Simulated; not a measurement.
Input and command of a calculation (plane waves; scalar-relativistic PAW potentials unless the input names others):

```yaml
crystal:
  lattice:
    - [1.5904067744, 0.9182217793, 6.0032401796]
    - [-1.5904067744, 0.9182217793, 6.0032401796]
    - [0.0, -1.8364435586, 6.0032401796]
  atoms:
    - { symbol: K, position: [0.0, 0.0, 0.0] }
    - { symbol: Sc, position: [0.5, 0.5, 0.5] }
    - { symbol: O, position: [0.7728174177, 0.7728174177, 0.7728174177] }
    - { symbol: O, position: [0.2271825823, 0.2271825823, 0.2271825823] }
basis:
  ecutwfc: 420
kpoints:
  mp_grid: { grid: [9, 9, 9] }
hamiltonian:
  xc: pbe
scf:
  occupations: { method: fermi_dirac, width: 0.1 }
  convergence: { dr2_threshold: 1.0e-08 }
output:
  forces: true
  eigenvalues: true
  stress: true
```

```bash
dft run input.yaml --threads 1 --pin off --max-ram 2560MiB --backend cpu --events-out ev --progress --plain --runs-dir out
```

Abridged log:
```
Warning: output.stress: scf.convergence.dr2_threshold = 1e-8 eV is looser than the 4e-10 eV advised for a printed stress (1e-10 eV for each atom of the cell: 4). ...
Basis set: ecut = 420 eV, 1011 PW (Γ), FFT grids on a1−a3, a2−a3, a3, exchange–correlation on 48×48×90 points (8 copies of the dense FFT grid, shifted against one another)
Bands: 20, of which v1, the nominal top of the filled ones, is band 16 counted from 1 (15 counted from 0)
Symmetry: 12 space group operations
k-points: 85 of 729
SCF iter   1: F=—  HF=-4814.446425 eV  |F-HF|=—  |Δ(HF+E_count)|=         —  Δρ=1.54e-3  dr2=8.31e-4  ethr=1.77e-3  ⟨swp⟩=5.0  Hψ=8246  notcnv=0
SCF iter   2: F=—  HF=-4814.445907 eV  |F-HF|=—  |Δ(HF+E_count)|=   5.17e-4  Δρ=9.88e-4  dr2=4.35e-4  ethr=2.60e-6  ⟨swp⟩=2.0  Hψ=3611  notcnv=0
SCF iter   3: F=—  HF=-4814.445887 eV  |F-HF|=—  |Δ(HF+E_count)|=   2.04e-5  Δρ=4.82e-4  dr2=9.18e-5  ethr=1.36e-6  ⟨swp⟩=2.0  Hψ=2630  notcnv=0
SCF iter   4: F=—  HF=-4814.445910 eV  |F-HF|=—  |Δ(HF+E_count)|=   2.34e-5  Δρ=1.85e-4  dr2=1.33e-5  ethr=2.87e-7  ⟨swp⟩=2.5  Hψ=2491  notcnv=0
SCF iter   5: F=—  HF=-4814.445917 eV  |F-HF|=—  |Δ(HF+E_count)|=   6.83e-6  Δρ=5.30e-5  dr2=8.02e-7  ethr=4.15e-8  ⟨swp⟩=2.7  Hψ=2963  notcnv=0
SCF iter   6: F=—  HF=-4814.445919 eV  |F-HF|=—  |Δ(HF+E_count)|=   1.96e-6  Δρ=1.49e-5  dr2=4.80e-8  ethr=2.51e-9  ⟨swp⟩=2.0  Hψ=2343  notcnv=0
SCF iter   7: F=-4814.445919 eV  HF=-4814.445919 eV  |F-HF|=1.66e-10  |Δ(HF+E_count)|=   1.90e-7  Δρ=2.17e-6  dr2=2.81e-9  ethr=3.13e-11  ⟨swp⟩=5.5  Hψ=7349  notcnv=0
SCF 1 converged in 7 iterations: F = -4814.445919 eV  dr2 = 2.81e-9
SCF converged after 7 iterations
Free energy (F): -4814.445919 eV
Harris-Foulkes:  -4814.445919 eV  (|F-HF|=1.66e-10)
Internal energy: -4814.445919 eV  (E = F + TS)
E sigma→0 (E₀):  -4814.445919 eV
Fermi energy:    10.138791 eV
--- Forces (eV/Å), atoms counted from 1 ---
  atom   1  K      0.00000000     0.00000000     0.00000000
  atom   2  Sc     0.00000000     0.00000000     0.00000000
  atom   3  O      0.00000000     0.00000000    -0.00156598
  atom   4  O      0.00000000     0.00000000     0.00156598
--- Stress (GPa, compression-positive) ---
        6.923235       0.000000       0.000000
        0.000000       6.923235       0.000000
        0.000000       0.000000       6.891049
  P = ⅓ Tr σ = 6.9125 GPa (69.125 kbar)
```

Apart from outputs, empty bands and the relaxation, which only the reference makes, the input differs from a reference run on usual settings in scf.convergence.dr2_threshold: not typed → 1e-08; scf.occupations.method: "gaussian" → "fermi_dirac"; scf.occupations.width: 0.02 → 0.1. The reference, at the same geometry, ended its own course with pressure 6.91 GPa, largest force 0.002 eV/Å, gap on the mesh 3.73 eV. This run converged in 7 SCF iterations with an energy at zero smearing within 0.01 meV/atom of the reference's, pressure 6.91 GPa, largest force 0.002 eV/Å, gap on the mesh 3.73 eV.

It took 5.3 s on 1 thread of Arm Neoverse V1 (shared host), peak memory 0.37 GiB.